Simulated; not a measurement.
## TaC under changes of volume

One of the cells (10.985 Å³/atom); the others are scaled copies at fixed shape and fractional positions:

```xyz
2
Lattice="0.0000 2.2230 2.2230 2.2230 0.0000 2.2230 2.2230 2.2230 0.0000" Properties=species:S:1:pos:R:3 pbc="T T T"
Ta    0.0000    0.0000    0.0000
C     2.2230    2.2230    2.2230
```

* Program: an electronic-structure code
* Functional: LDA
* Potentials or basis: JTH PAW LDA
* Cutoff: 1290 eV
* Density cutoff: 6450 eV
* k mesh: 10 × 10 × 10
* Occupations: fermi-dirac, width 0.05 eV
* Spin: no spin polarisation

```csv
volume (Å³/atom),energy over the lowest point (meV/atom),pressure (GPa)
10.326,?,?
10.546,3.63,6.6
10.766,0.00,-1.1
10.985,6.32,-8.0
11.205,21.59,-14.1
11.425,44.90,-19.7
11.645,75.44,-24.7
```

**Question.** What does the run at 10.326 Å³/atom give?

**Answer.** Energy over the lowest point 18.32 meV/atom; pressure 15.1 GPa.

Worked out: A Birch-Murnaghan fit of order 3 (a polynomial in V^(-2/3)) to the other rows has its minimum at 10.73 Å³/atom with B0 = V·E''(V) = 360 GPa and B' = 4.3. It gives 18.38 meV/atom at 10.326 Å³/atom, against the run's 18.32, and -dE/dV = 15.1 GPa, against 15.1.

Energies are extrapolated to zero smearing.

Run times: 7 timed runs behind this (LDA single point; inputs of 2 atoms) took 1.5 to 2.1 s of wall time each (median 1.9 s), on 2 threads of Arm Neoverse V2. Launch command: `dft run input.yaml --threads 2 --pin off --max-ram 5120MiB --backend cpu --events-out ev --progress --plain --runs-dir out`. The hosts were shared with other jobs. The program was a development build.
